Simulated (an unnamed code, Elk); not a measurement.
## Along the shortest BeS bond

```
Be S
1.0
     0.00000    2.42500    2.42500
     2.42500    0.00000    2.42500
     2.42500    2.42500    0.00000
Be S
1 1
Direct
  0.00000 0.00000 0.00000
  0.75000 0.75000 0.75000
```

Atoms are numbered in the order listed.

The cell is COD entry 9008836, as deposited and not checked against the literature; nothing was relaxed. It is an old determination, and later ones may differ.

Computed with DFT, PBE, all-electron APW+lo, Dirac cores, scalar-relativistic bands (Elk 11.2.3 with local patches).

The runs use a Γ-centred 9×9×9 k mesh, Fermi–Dirac smearing of 0.0272 eV, R·Kmax = 8 on the mean sphere radius, lmax = 10, no spin polarisation; Elk's stock basis has no local orbital for empty d or f shells, so empty levels can lie too high; the unnamed code's LAPW agrees with Elk's plain run of this crystal within 0.15 eV in the gap (where the two part, Elk's levels and gaps are left out).

The line runs from the nucleus of S2 to its nearest neighbour, Be1 or a periodic image of it, 2.100 Å away.

Sphere radii: Be 1.63, S 2.00 bohr.

The ELF can kink where the line crosses a sphere's surface.

Q: Where is the density lowest on the line, and how low?

A: 0.37 e/Å³, about 1.46 Å from S2, where the ELF is 0.17.

The profile (rows next to the minimum left out):

```csv
x (Å),density (e/Å³),ELF
0.071,382,0.33
0.178,83.9,0.82
0.285,20.9,0.80
0.392,4.87,0.24
0.498,1.96,0.10
0.605,1.47,0.39
0.712,1.26,0.79
0.819,1.05,0.90
0.925,0.854,0.93
1.032,0.694,0.93
1.139,0.572,0.93
1.780,2.63,0.79
1.887,10.7,1.00
1.993,48.4,1.00
```

Wall-clock times with 2 atoms in the input: unnamed code, 6 s on one thread of Intel Xeon 6975P-C (Granite Rapids). Some hosts were shared with other jobs. The unnamed code was a development build.
